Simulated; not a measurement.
BaMoO$_{3}$: pressure against volume

BaMoO$_{3}$, Pm-3m, a = 4.060 Å. The structure is a Materials Project entry; whether it is the stable form wasn't checked. The program: PBE, PAW, 420 eV, Γ-centred 10×10×10 mesh on 5 atoms, Gaussian smearing 0.10 eV; no spin polarisation. Symmetry fixes shape and atoms, so the cell is only scaled; pressure is positive in compression.

```
V (Å³/atom) P (GPa)
     11.776        ?
     12.177    20.77
     12.579    12.67
     12.980     5.83
     13.381     0.05
     13.783    -4.84
     14.184    -8.97
     14.720   -13.48
```

**Question.** Take V0 = 13.381 Å³/atom, count pressures from its P0 = 0.05 GPa, fit the third-order Birch–Murnaghan form to the other rows, and predict the missing pressure.

**Answer.** With the Eulerian strain f = ½[(V0/V)^(2/3) − 1] and y = (P − P0)/[3f(1 + 2f)^(5/2)], the form is the line y = B0 + 1.5 B0 (B0′ − 4) f. Rows (f, y): 0.03244, 181.9; 0.02103, 180.5; 0.01025, 178.7; -0.00977, 175.3; -0.01905, 173.9; -0.03080, 171.7. Means f = 0.0006833, y = 177.00; Σ(Δf)² = 0.003004, ΣΔfΔy = 0.4889; the slope is their ratio. y = 176.9 + 162.8 f GPa, so B0 = 176.9 GPa and B0′ = 4 + 2 × (162.8)/(3 × 176.9) = 4.61. At V = 11.776, f = 0.04446, y = 184.14 and P = 30.44 GPa. The run gave 30.37 GPa, so the fit is 0.07 GPa too high, a small miss on the scale of the series.

Spin polarisation was left out, and a magnetic state may lie lower.

Symmetry holds off the tilts and polar distortions that many cubic perovskites undergo.

Wall time of the runs with 5 atoms in the input, where recorded: PBE single point (7 runs), 6 to 8.6 s each; PBE cell relaxation, 29 s. They ran on one thread of Intel Xeon Platinum 8375C (Ice Lake). Launch command: `dft run input.yaml --threads 1 --pin off --max-ram 2560MiB --backend cpu --events-out ev --progress --plain --runs-dir out`. The times give a sense of scale, and aren't a controlled comparison. The hosts were shared with other jobs. The program was a development build.
